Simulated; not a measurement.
## Al₃Cu: iterations to self-consistency

Level of theory: DFT PBE, scalar-relativistic, plane waves, PAW.

```
CELL_PARAMETERS angstrom
2.77841 0.00000 0.00000
0.00000 2.77841 0.00000
0.00000 0.00000 7.51340
ATOMIC_POSITIONS crystal
Al 0.00000 0.00000 0.50000
Al 0.50000 0.50000 0.22612
Al 0.50000 0.50000 0.77388
Cu 0.00000 0.00000 0.00000
```

```
plane-wave cutoff : 420 eV
Γ-centred k-mesh  : 16×16×6
occupation rule   : Gaussian smearing, 0.1 eV
spin treatment    : unpolarised
```

Each run starts from superposed atomic densities and uses the program's default quasi-Newton mixer with a history of 8, at most 120 iterations and the default threshold on the density residual; only the mixing preconditioner differs.

```tsv
mixing preconditioner	iterations	converged	density residual (eV) at iterations 1, 3, 5
kerker-dos	11	yes	44 1.7 0.21
ldos	9	yes	44 0.87 0.0046
local-kerker	11	yes	44 2 0.092
resta	11	yes	44 3.1 0.16
```

Cost: 4 runs of about 1.7 core-minutes in all, on Intel Xeon Processor @ 2.50GHz (Skylake/Cascade Lake) (shared hosts).